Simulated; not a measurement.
# SmS (Fm-3m): further runs, part 2 of 2

### Step 4. Band structure, LDA, collinear spin, ferromagnetic start

The input, input.yaml:

```yaml
crystal:
  lattice:
    - [0.0, 2.94, 2.94]
    - [2.94, 0.0, 2.94]
    - [2.94, 2.94, 0.0]
  atoms:
    - { symbol: Sm, position: [0.5, 0.5, 0.5], spin: 5.0 }
    - { symbol: S, position: [0.0, 0.0, 0.0] }
hamiltonian:
  xc: lda
  pseudopotentials: { kind: paw }
magnetization:
  spin_polarized: true
kpoints:
  mp_grid: { grid: [8, 8, 8] }
  band_path:
    path:
      - [[0.0, 0.0, 0.0], [0.5, 0.0, 0.5], [0.5, 0.25, 0.75], [0.375, 0.375, 0.75], [0.0, 0.0, 0.0], [0.5, 0.5, 0.5], [0.625, 0.25, 0.625], [0.5, 0.25, 0.75], [0.5, 0.5, 0.5], [0.375, 0.375, 0.75]]
      - [[0.625, 0.25, 0.625], [0.5, 0.0, 0.5]]
    npoints: 14
scf:
  occupations: { method: fermi_dirac, width: 0.05 }
  n_extra_bands: 6
output:
  forces: true
  stress: true
  eigenvalues: true
  fatbands: false
```

Potentials or basis: built-in PAW.

Started as:

```
dft run input.yaml --threads 2 --pin off --max-ram 5632MiB --backend cpu --events-out ev --progress --plain --runs-dir out
```

What it wrote:

```text
Warning: the band count 17 (scf.n_extra_bands) hosts the net moment |M| = 5.0000 μB (N_el = 22) but caps the reachable moment at 2·n_bands − N_el = 12.0000 μB, below the 18 bands that the automatic rule leaves for it — a moment growing past the seed, or the majority channel's smearing tail, pins there with fewer empty majority states than that count leaves; raise or omit scf.n_extra_bands unless the cap is intended
Warning: where this run starts from atoms, the 4f shell of Sm (site 0, from 0) starts with a moment of 5.22 μB, by Hund's first rule and in the place of the 5.00 μB that the deck gives it, the electrons of either spin spread evenly over its orbitals. The first iterations hold it so, then one of them chooses the order of the orbitals in the run's own bands; that SCF has its whole band count from the start. To start from spheres of the given moment, with no order chosen, type scf.initial_density.shell_occupations: []
Warning: RAYON_NUM_THREADS=2 ignored (pool sized by the plan → 2); use --threads N
scf.n_extra_bands = 6 over 11 filled bands (N_el = 22.0): the run solves 17 bands
Engine: dft, x86_64-unknown-linux-gnu
Pseudopotentials: kind: paw
Pseudopotential: Sm, paw, valence charge 16, recommended cutoff 420 eV (normal), Sm.paw
Pseudopotential: S, paw, valence charge 6, recommended cutoff 420 eV (normal), S.paw
Functional definition: SPW92
  exchange = slater_x
  correlation = pw_c
Crystal: 2 atoms, lattice volume = 50.824 Å³
Basis set: ecut = 420 eV, 965 PW (Γ)
Bands: 17, of which v1, the nominal top of the filled ones, is band 11 counted from 1 (10 counted from 0)
Symmetry: 48 space group operations
Space group: Fm-3m (ITA 225), of the structure as read, at distance tolerance 3.7e-5 Å
Magnetic group: BNS 225.116 (UNI 1618), of the structure as read, at distance tolerance 3.7e-5 Å
k-points: 29 of 512
Non-local potential: Sm, projectors of the file, l = 0: 3, l = 1: 2, l = 2: 2, l = 3: 3
Non-local potential: S, projectors of the file, l = 0: 2, l = 1: 2, l = 2: 2
PAW form: soft (Blöchl's): semilocal exchange-correlation on the pseudo side does not see the compensation charge
PAW frozen core: Sm, regenerated for the run's functional, and the local potential with it (the file was generated under x = pbe(κ = 0.804, μ = 0.2195149727645171), c = pbe(β = 0.06672455060314922))
PAW frozen core: S, regenerated for the run's functional, and the local potential with it (the file was generated under x = pbe(κ = 0.804, μ = 0.2195149727645171), c = pbe(β = 0.06672455060314922))
PAW one-centre angular grid: Sm, 590 points (default); XC on 64 Gauss nodes
PAW one-centre angular grid: S, 110 points (default); XC on 64 Gauss nodes
Initial density: superposition of atomic densities (chi_scale 0.1, normalization cell, long waves kept (reshape's long-wave potential 0.00 eV rms))
Initial wavefunctions: pseudopotential atomic-orbital guess
Functional: x = slater, c = lda
SCF iter   1: F=—  HF=-8926.669074 eV  |F-HF|=—  |Δ(HF+E_count)|=         —  Δρ=4.99e-2 (↑4.99e-2 ↓1.33e-2)  dr2=2.22e0  dr2_m=2.66e-1  M=5.652 μB ∫|m|=5.747 μB  β_m=0.30  ethr=3.10e-3  ⟨swp⟩=5.7  Hψ=4784  notcnv=0
preconditioner: auto → Kerker (q_TF=auto, 2.373 Å⁻¹)  [metal: Δε(μ)=0.006 eV  Ē_g=9.823 eV  σ=0.050 eV  W_gap=0.03  n_scr=14 (ndim 8)  ℏωp=23.3 eV  f_vac=0.000  D(μ)=2.89/eV (n_scr^D=26)]
spin=Collinear: Kerker preconditioning applied to the charge; magnetization (m = ρ↑ − ρ↓) channel mixes plain (no charge-response kernel on spin).
SCF iter   2: F=—  HF=-8924.166067 eV  |F-HF|=—  |Δ(HF+E_count)|=    2.50e0  Δρ=2.98e-2 (↑2.98e-2 ↓8.75e-3)  dr2=9.14e-1  dr2_m=9.32e-2  M=5.664 μB ∫|m|=5.756 μB  β_m=0.47  ethr=3.10e-3  ⟨swp⟩=3.3  Hψ=2365  notcnv=0  defer=46
SCF iter   3: F=—  HF=-8922.870082 eV  |F-HF|=—  |Δ(HF+E_count)|=    1.30e0  Δρ=1.27e-2 (↑1.27e-2 ↓4.54e-3)  dr2=2.12e-1  dr2_m=1.50e-2  M=5.761 μB ∫|m|=5.853 μB  β_m=0.66  ethr=3.10e-3  ⟨swp⟩=3.2  Hψ=2320  notcnv=0  defer=46
SCF iter   4: F=—  HF=-8922.371439 eV  |F-HF|=—  |Δ(HF+E_count)|=   4.99e-1  Δρ=2.55e-3 (↑2.46e-3 ↓2.55e-3)  dr2=1.73e-2  dr2_m=1.59e-4  M=5.887 μB ∫|m|=5.998 μB  β_m=0.83  ethr=9.62e-4  ⟨swp⟩=3.6  Hψ=2758  notcnv=0  defer=63
SCF iter   5: F=—  HF=-8922.352929 eV  |F-HF|=—  |Δ(HF+E_count)|=         —  Δρ=7.12e-4 (↑7.12e-4 ↓6.70e-4)  dr2=1.24e-3  dr2_m=9.29e-6  M=5.909 μB ∫|m|=6.027 μB  β_m=0.83  ethr=7.87e-5  ⟨swp⟩=2.9  Hψ=2288  notcnv=0  defer=65
Mixer restart at iter 5: flushing history
SCF iter   6: F=—  HF=-8922.352995 eV  |F-HF|=—  |Δ(HF+E_count)|=         —  Δρ=1.98e-3 (↑1.98e-3 ↓3.39e-4)  dr2=5.35e-4  dr2_m=4.45e-4  M=5.907 μB ∫|m|=6.026 μB  β_m=0.83  ethr=5.63e-6  ⟨swp⟩=1.1  Hψ=1035  notcnv=0  defer=64
Mixer restart at iter 6: flushing history
iteration 6: the lowest order of the open f orbitals that was found in this iteration's bands is taken; no other order was found there
SCF iter   7: F=—  HF=-8922.353558 eV  |F-HF|=—  |Δ(HF+E_count)|=         —  Δρ=8.14e-4 (↑8.14e-4 ↓1.88e-4)  dr2=2.54e-4  dr2_m=7.39e-5  M=5.901 μB ∫|m|=6.020 μB  β_m=0.83  ethr=2.43e-6  ⟨swp⟩=2.1  Hψ=1261  notcnv=0  defer=64
Mixer restart at iter 7: flushing history
SCF iter   8: F=—  HF=-8922.353634 eV  |F-HF|=—  |Δ(HF+E_count)|=         —  Δρ=5.71e-4 (↑5.71e-4 ↓8.21e-5)  dr2=1.32e-4  dr2_m=3.76e-5  M=5.903 μB ∫|m|=6.022 μB  β_m=0.83  ethr=1.16e-6  ⟨swp⟩=2.1  Hψ=1856  notcnv=0  defer=64
Mixer restart at iter 8: flushing history
SCF iter   9: F=—  HF=-8922.353684 eV  |F-HF|=—  |Δ(HF+E_count)|=   4.95e-5  Δρ=4.56e-4 (↑4.56e-4 ↓6.51e-5)  dr2=8.45e-5  dr2_m=2.23e-5  M=5.903 μB ∫|m|=6.021 μB  β_m=0.68  ethr=6.02e-7  ⟨swp⟩=2.1  Hψ=1889  notcnv=0  defer=64
SCF iter  10: F=—  HF=-8922.353615 eV  |F-HF|=—  |Δ(HF+E_count)|=   6.84e-5  Δρ=1.55e-4 (↑1.55e-4 ↓3.69e-5)  dr2=1.09e-5  dr2_m=2.45e-6  M=5.903 μB ∫|m|=6.022 μB  β_m=0.84  ethr=3.84e-7  ⟨swp⟩=2.0  Hψ=1854  notcnv=0  defer=64
SCF iter  11: F=—  HF=-8922.353620 eV  |F-HF|=—  |Δ(HF+E_count)|=   5.06e-6  Δρ=2.33e-5 (↑2.33e-5 ↓1.03e-5)  dr2=7.24e-7  dr2_m=3.95e-8  M=5.904 μB ∫|m|=6.022 μB  β_m=0.92  ethr=4.95e-8  ⟨swp⟩=2.3  Hψ=1671  notcnv=0  defer=64
SCF iter  12: F=—  HF=-8922.353620 eV  |F-HF|=—  |Δ(HF+E_count)|=   1.50e-8  Δρ=4.85e-6 (↑4.85e-6 ↓3.66e-6)  dr2=3.57e-8  dr2_m=1.41e-9  M=5.904 μB ∫|m|=6.022 μB  β_m=0.96  ethr=3.29e-9  ⟨swp⟩=2.1  Hψ=1617  notcnv=0  defer=64
SCF iter  13: F=-8922.353620 eV  HF=-8922.353620 eV  |F-HF|=9.72e-8  |Δ(HF+E_count)|=   2.50e-8  Δρ=1.40e-5 (↑1.40e-5 ↓1.24e-6)  dr2=9.16e-8  dr2_m=2.32e-8  M=5.904 μB ∫|m|=6.022 μB  ethr=1.62e-10  ⟨swp⟩=5.9  Hψ=4396  notcnv=0
SCF 1 converged in 13 iterations: F = -8922.353620 eV  dr2 = 9.16e-8
NSCF: frozen V_eff on 142 k-points
SCF converged after 13 iterations
Magnetization: 5.9036 μB (13.9518 up, 8.0482 down)
Absolute magnetization: 6.0220 μB (∫|ρ↑−ρ↓|, with the PAW one-centre terms)
Spin contamination: 0.0162 ħ² per cell (⟨S²⟩ above its minimum at these occupations)
Per-site moments (μB) at R_I (Å): [(5.646921735611006, 1.21275), (-0.050106996748353706, 1.21275)]
Free energy (F): -8922.353620 eV
Harris-Foulkes:  -8922.353620 eV  (|F-HF|=9.72e-8)
Internal energy: -8922.251113 eV  (E = F + TS)
E sigma→0 (E₀):  -8922.302367 eV
Entropy (-TS):   -0.102507 eV (-51.254 meV/atom)
Fermi energy:    10.473770 eV
--- Per-component energies (eV) ---
  E_band       = -7.948448
  E_kinetic    = 441.081028
  E_local      = -1690.140675  (includes V_loc(G=0)·N_el)
  E_nonlocal   = 438.682219
  E_hartree    = 655.097582
  E_xc         = -271.142465
  E_vxc        = -280.049904  (∫ρ·V_xc dr)
  E_paw        = -6601.498234  (= ΣΔE_a)
  E_vpaw       = -227.730945  (= ΣTr[D̂ρ^β])
  E_aug_tail   = 0.000001  (compensation charges beyond the density's cutoff)
  E_ewald      = -1895.473871
  E_core_change = 1.143303  (= ΣΔE_core)
  E_smearing   = -0.102507  (= −TS)
  E_closure    = 0.000000  (closes the sum)
  Σ components = -8922.353620   (vs F -8922.353620, Δ=0.00e0)
--- Forces (eV/Å), atoms counted from 1 ---
  atom   1  Sm     0.00000000     0.00000000    -0.00000000
  atom   2  S     -0.00000000     0.00000000    -0.00000000
  max |Σ_I F_I| component: 4.53e-29 eV/Å
--- Stress (GPa, compression-positive) ---
       -7.019058       0.000000      -0.000000
        0.000000      -7.019058      -0.000000
        0.000000       0.000000      -7.019058
  P = ⅓ Tr σ = -7.0191 GPa (-70.191 kbar)
--- Band table (eV; the first three rows and the last of 58) ---
  k-point 0 ↑: bands = ["-29.4397", "-8.9517", "-8.9517", "-8.9517", "-2.9574", "7.7595", "7.7595", "7.7595", "10.2369", "10.4029", "10.4029", "10.4029", "10.7945", "10.7945", "10.7945", "11.4221", "11.4221"]
  k-point 1 ↑: bands = ["-29.4367", "-9.0258", "-8.9565", "-8.9565", "-2.8135", "7.1977", "7.5305", "7.5305", "10.2147", "10.3588", "10.3588", "10.4038", "10.5620", "10.6091", "10.6091", "11.6077", "11.7511"]
  k-point 2 ↑: bands = ["-29.4296", "-9.1949", "-8.9679", "-8.9679", "-2.4647", "6.1761", "7.0684", "7.0684", "10.1826", "10.2929", "10.2929", "10.4057", "10.4427", "10.4470", "10.4470", "12.0047", "12.5205"]
  k-point 28 ↓: bands = ["-26.9426", "-7.3358", "-7.3358", "-7.2943", "-2.2765", "6.5106", "7.0488", "7.0488", "12.4150", "12.4150", "13.9584", "13.9605", "13.9605", "14.0588", "14.0759", "14.4581", "14.4581"]
```

Wall time 2.5 s (2 threads of AMD EPYC 9R45 (Zen 5), shared host); peak memory 0.44 GiB.

What came out:

| Item | Value |
| --- | --- |
| Free energy | -8922.3536 eV |
| Pressure | -7.0 GPa |
| Band gap on the k mesh | none (metal or under the smearing width) |
| Net moment | 5.90 μB per cell |
| Absolute moment | 6.02 μB per cell |
| Site moments | Sm +5.65; S -0.05 μB |

Levels at the corners of the path, in eV from the Fermi level:
Spin up:
| point | band 12 | band 13 | band 14 | band 15 | band 16 | band 17 |
| --- | --- | --- | --- | --- | --- | --- |
| Γ | -0.07 | 0.32 | 0.32 | 0.32 | 0.95 | 0.95 |
| X | -0.14 | -0.14 | -0.06 | 0.14 | 0.14 | 3.06 |
| W | -0.15 | -0.10 | -0.06 | -0.06 | 1.94 | 1.94 |
| K | -0.14 | -0.13 | -0.06 | -0.01 | 0.83 | 3.74 |
| Γ | -0.07 | 0.32 | 0.32 | 0.32 | 0.95 | 0.95 |
| L | -0.11 | -0.11 | -0.07 | -0.05 | 3.22 | 3.31 |
| U | -0.14 | -0.13 | -0.06 | -0.01 | 0.83 | 3.74 |
| W | -0.15 | -0.10 | -0.06 | -0.06 | 1.94 | 1.94 |
| L | -0.11 | -0.11 | -0.07 | -0.05 | 3.22 | 3.31 |
| K | -0.14 | -0.13 | -0.06 | -0.01 | 0.83 | 3.74 |
| U | -0.14 | -0.13 | -0.06 | -0.01 | 0.83 | 3.74 |
| X | -0.14 | -0.14 | -0.06 | 0.14 | 0.14 | 3.06 |
Spin down:
```tsv
point	band 5	band 6	band 7	band 8	band 9	band 10	band 11	band 12
Γ	-13.40	-2.52	-2.52	-2.52	1.54	1.58	1.58	1.58
X	-13.06	-3.58	-2.83	-2.83	-0.48	3.38	3.48	3.53
W	-12.75	-3.96	-3.42	-3.42	1.94	1.94	3.48	3.49
K	-12.77	-3.91	-3.53	-3.31	0.87	3.12	3.37	3.45
Γ	-13.40	-2.52	-2.52	-2.52	1.54	1.58	1.58	1.58
L	-12.26	-5.20	-3.78	-3.78	2.52	3.28	3.28	3.52
U	-12.77	-3.91	-3.53	-3.31	0.87	3.12	3.37	3.45
W	-12.75	-3.96	-3.42	-3.42	1.94	1.94	3.48	3.49
L	-12.26	-5.20	-3.78	-3.78	2.52	3.28	3.28	3.52
K	-12.77	-3.91	-3.53	-3.31	0.87	3.12	3.37	3.45
U	-12.77	-3.91	-3.53	-3.31	0.87	3.12	3.37	3.45
X	-13.06	-3.58	-2.83	-2.83	-0.48	3.38	3.48	3.53
```

Caveat: the magnetic or orbital state may not be the lowest; spin-orbit coupling is left out, which moves the levels of the heavy elements; without U or exact exchange the f levels are misplaced, which can close gaps and shift moments and volumes; the PAW data sets come from PBE, with cores solved anew for the run's functional, which leaves a small shift of forces and pressure.
